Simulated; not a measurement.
H2O2 on the (110) surface of InAs, space group F-43m (No. 216) (top face towards +c; held atoms: 1, 2, 3, 4, 5, 6, 7, 8), one molecule per 52.8 Å². Starting structure (flat, lowest atom O over a top As site; the molecule's atoms stand last):

```xyz
20
Lattice="8.6439 0.0000 0.0000 0.0000 6.1121 0.0000 0.0000 0.0000 25.1601" Properties=species:S:1:pos:R:3 pbc="T T T"
In    2.1610    3.0561    8.0000
In    6.4829    3.0561    8.0000
As    4.3219    1.5280    8.0000
As    0.0000    1.5280    8.0000
In    4.3219    0.0000   10.1610
In    0.0000    0.0000   10.1610
As    6.4829    4.5841   10.1610
As    2.1610    4.5841   10.1610
In    6.4829    3.1086   12.4593
In    2.1610    3.1086   12.4593
As    0.0000    1.5828   12.3208
As    4.3219    1.5828   12.3208
In    0.0000   -0.3542   14.0751
In    4.3219   -0.3542   14.0751
As    2.1610    4.4309   14.7758
As    6.4829    4.4309   14.7758
O     6.1093    3.3650   17.8130
O     6.4829    4.4309   17.1358
H     6.4883    2.5995   17.3098
H     7.2569    4.7922   17.6390
```

These are results of DFT PBE+D3(BJ), scalar-relativistic, plane waves, PAW, not measurements. Cutoff 420 eV; k points 2×3×1 on the computed 20-atom cell (Γ-centred); Gaussian smearing, width 0.10 eV; no spin polarisation. A dipole correction removes the field between periodic images along c.

E_ads is per molecule, from the clean relaxed slab and the free relaxed molecule; negative means bound; no zero-point or thermal terms, forces under 0.04 eV/Å, and the free molecule is spin-polarised where open-shell. Heights count from the highest slab atom.

(1) What does it relax to?

Each end is the local minimum that its start leads to.

Results:

(1) E_ads = -0.68 eV; the molecule stays whole. Final structure after 53 steps:

```
CELL_PARAMETERS angstrom
8.64386 0.00000 0.00000
0.00000 6.11213 0.00000
0.00000 0.00000 25.16009
ATOMIC_POSITIONS crystal
In 0.25000 0.50000 0.31796
In 0.75000 0.50000 0.31796
As 0.50000 0.25000 0.31796
As 0.00000 0.25000 0.31796
In 0.50000 0.00000 0.40385
In 0.00000 0.00000 0.40385
As 0.75000 0.75000 0.40385
As 0.25000 0.75000 0.40385
In 0.74858 0.50403 0.49359
In 0.24883 0.50997 0.49589
As 0.99945 0.25446 0.49090
As 0.49764 0.25824 0.48894
In 0.00282 0.93619 0.56090
In 0.49973 0.95809 0.56310
As 0.25332 0.72329 0.58850
As 0.74797 0.71919 0.58603
O 0.66922 0.14920 0.67335
O 0.56512 0.23369 0.63247
H 0.71337 0.02020 0.65490
H 0.62443 0.36166 0.61888
```

Wall time of the runs, where recorded: PBE+D3(BJ) cell relaxation (2 atoms), 4.5 s on 8 threads; PBE+D3(BJ) single point (3 runs, 4 to 20 atoms), 1.7 to 13 s each on 4 threads; PBE+D3(BJ) relaxation (4 runs, 16 to 20 atoms), 55 s to 14 min each on 4 threads. They ran on Intel Xeon 6975P-C (Granite Rapids). Launch command of the longest: `dft run input.yaml --threads 4 --pin off --max-ram 10240MiB --backend cpu --events-out ev --progress --plain --runs-dir out`. The times give a sense of scale, and aren't a controlled comparison. The hosts were shared, so the times are rough. The program was a development build.
